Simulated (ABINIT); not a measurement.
RbCl:

```
Rb Cl
1.0
     3.93597    0.00000    0.00000
     0.00000    3.93597    0.00000
     0.00000    0.00000    3.93597
Rb Cl
1 1
Direct
  0.00000 0.00000 0.00000
  0.50000 0.50000 0.50000
```

Measurements of this composition are mostly on another form, of space group No. 225.

```yaml
Program: ABINIT 10.8.3 (patched build)
Task: single point
Functional: PBE
Potentials_or_basis: JTH PAW PBE v2.0
Cutoff: 680 eV
k_mesh: 7 × 7 × 7
Occupations: fermi-dirac, width 0.05 eV
Spin: no spin polarisation
```

On this cell: pressure 1.0 GPa; largest force zero by symmetry; band gap on the k mesh 4.98 eV, indirect (least direct gap 5.05 eV).

The same run follows on a disturbed copy (atoms moved at random, drawn with an rms of 0.05 Å):

```xyz
2
Lattice="3.9360 0.0000 0.0000 0.0000 3.9360 0.0000 0.0000 0.0000 3.9360" Properties=species:S:1:pos:R:3 pbc="T T T"
Rb    0.0272    0.0395   -0.0233
Cl    1.9982    2.0258    2.0123
```

Q: What changes?

A: The energy moves by +0.3 meV/atom; pressure 1.1 GPa; largest force 0.080 eV/Å; band gap on the k mesh 4.98 eV, indirect (least direct gap 5.05 eV).

Forces in eV/Å, atoms in the order of the input:
```
Rb  -0.014  0.040  0.068
Cl   0.014 -0.040 -0.068
```

Caveats: an odd mesh through Γ misses points on the zone boundary, where band edges often lie.

Timing: of two timed runs behind this (PBE single point; inputs of 2 atoms), the shorter needed 17 s of wall time and the longer 1.9 min, on one thread of Arm Neoverse V2. Launch command: `abinit run.abi > log 2>&1`. The hosts were shared with other jobs.
